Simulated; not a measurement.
The elements of this relaxed crystal are hidden behind letters.

```
lattice vectors (Å)
   4.1267    0.0000    0.0000
   0.0000    4.1267    0.0000
   0.0000    0.0000    4.1267
fractional positions
X 0.5000 0.0000 0.5000
X 0.5000 0.5000 0.0000
X 0.0000 0.5000 0.5000
Z 0.0000 0.0000 0.0000
Q 0.5000 0.5000 0.5000
```

Method: DFT PBE, scalar-relativistic, plane waves, PAW. Cutoff 420 eV, Γ-centred 10×10×10 mesh (5-atom cell), Gaussian smearing of 0.10 eV, no spin polarisation.

| Property | Result |
| --- | --- |
| Space group | Pm-3m (No. 221) |
| Conventional cell | a = 4.127 Å |
| Volume per atom | 14.05 Å³ |
| Density | 4.36 g/cm³ |
| Formation energy | −0.95 eV/atom |
| Gap on the 10×10×10 mesh of the 5-atom cell | 0 eV (a metal) |

Energies are uncorrected and count from the elements' standard states at the same level.

Q: X is a d-block element of period 4, Z is a p-block element of period 3 and Q is a p-block element of period 2. Which elements are they?

A: X = Ti, Z = Al, Q = N, so the formula is Ti3AlN, here in the antiperovskite type. Density times volume gives a mean mass of 4.36 × 14.05/1.6605 = 36.9 u per atom, and this set has 36.9 u. Ti is surrounded by 2 N at 2.06 Å, 4 Al at 2.92 Å and 8 Ti at 2.92 Å; Al has 12 Ti at 2.92 Å; around N lie 6 Ti at 2.06 Å. Other sets within the hints have nearly the same mass, so mass alone doesn't settle it; this one was computed.

Symmetry constrained the relaxation, so the result can be a saddle point.

Wall-clock times with 5 atoms in the input, where recorded: PBE single point, 1.7 s; PBE cell relaxation, 8.1 s. They ran on one thread of AMD EPYC 9R45 (Zen 5). Launch command: `dft run input.yaml --threads 1 --pin off --max-ram 2560MiB --backend cpu --events-out ev --progress --plain --runs-dir out`. Each time covers all that its run computed. The hosts were shared with other jobs. The program was a development build.
